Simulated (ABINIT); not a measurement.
Crystal: ZrS.

```
CELL_PARAMETERS angstrom
0.00000 2.62500 2.62500
2.62500 0.00000 2.62500
2.62500 2.62500 0.00000
ATOMIC_POSITIONS crystal
Zr 0.00000 0.00000 0.00000
S 0.50000 0.50000 0.50000
```

Base run:

```yaml
Program: ABINIT 10.8.3 (patched build)
Functional: BP86
Potentials_or_basis: JTH PAW PBE v2.0
Cutoff: 544 eV
k_mesh: 9 × 9 × 9
Occupations: fermi-dirac, width 0.05 eV
Spin: no spin polarisation
```

Its results: band gap on the k mesh none (metal or under the smearing width); pressure -0.8 GPa.

Problem. After a change of settings the same cell gave: band gap on the k mesh none (metal or under the smearing width); pressure -2.1 GPa. Which change was it?
A. functional from BP86 to SOGGA
B. functional from BP86 to r2SCAN; cutoff from 544 eV to 653 eV; fine-grid cutoff from 1088.46 eV to 1251.72 eV
C. functional from BP86 to PBEsol; spin from no spin polarisation to spin-orbit coupling, no magnetisation

Solution. B.

Caveats: the PAW data sets were made with another functional, which shifts forces and pressure a little.

Runs at the PBE level aren't shown here.

Cost: 6 timed runs behind this (inputs of 2 atoms) needed 34 s to 2.9 min of wall time each (median 86 s), on one thread of AMD EPYC 9R14 (Zen 4). Of these: BP86 band structure, 34 s; PBEsol band structure with spin-orbit coupling, 2.9 min. Each time covers all that its run computed. The hosts were shared with other jobs, which can slow a run.
